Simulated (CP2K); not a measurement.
The system is CrB2.

```xyz
3
Lattice="2.9700 0.0000 0.0000 -1.4850 2.5721 0.0000 0.0000 0.0000 3.0700" Properties=species:S:1:pos:R:3 pbc="T T T"
Cr    0.0000    0.0000    0.0000
B     1.4850    0.8574    1.5350
B     0.0000    1.7147    1.5350
```

Program: CP2K 2026.2. Alike in all runs: task band structure; spin collinear, ferromagnetic start; cell as given; k mesh 10 × 10 × 9.

Order these runs on this cell by their pressure, lowest first.
A. level SCAN; potentials or basis POTENTIAL_UZH Cr GTH-SCAN-q14, B GTH-SCAN-q3; TZVP-MOLOPT-SCAN-GTH basis; smearing fermi-dirac 0.01 eV; EPS_DEFAULT 1.0E-10; points a segment of the path (NPOINTS) 8; bands added on the path 2; CUTOFF of the grids 675 Ry
B. level r2SCAN; potentials or basis POTENTIAL_UZH Cr GTH-SCAN-q14, B GTH-SCAN-q3; TZVP-MOLOPT-SCAN-GTH basis; smearing fermi-dirac 0.01 eV; EPS_DEFAULT 1.0E-9; points a segment of the path (NPOINTS) 10; bands added on the path 4; CUTOFF of the grids 675 Ry
C. level LDA; potentials or basis GTH_POTENTIALS Cr GTH-PADE-q14, B GTH-PADE-q3; TZVP-MOLOPT-SR-GTH, TZVP-MOLOPT-PBE-GTH basis; smearing fermi-dirac 0.05 eV; EPS_DEFAULT 1.0E-10; points a segment of the path (NPOINTS) 8; bands added on the path 6; CUTOFF of the grids 500 Ry

C (-17.7 GPa), A (2.7 GPa), B (6.3 GPa).

Caveats: the basis of atomic orbitals isn't converged, which shifts pressures, moduli and gaps; a cell with one magnetic atom can't hold antiferromagnetic order, which such compounds often take; so large a pressure means that the cell lies far from this level's equilibrium, or that cutoff or potentials fall short (some runs).

Not every run made on this cell is shown here.

Wall-clock times with 3 atoms in the input: r2SCAN band structure, 8 min on one thread of Arm Neoverse V2; SCAN band structure, 13 min on one thread of Arm Neoverse V2; LDA band structure, 13 min on one thread of Arm Neoverse V1. Launch command: `OMP_NUM_THREADS=1 cp2k.psmp -i crb2_bands.inp -o crb2_bands.out`. Each time covers all that its run computed. The hosts were shared, so the times are rough.
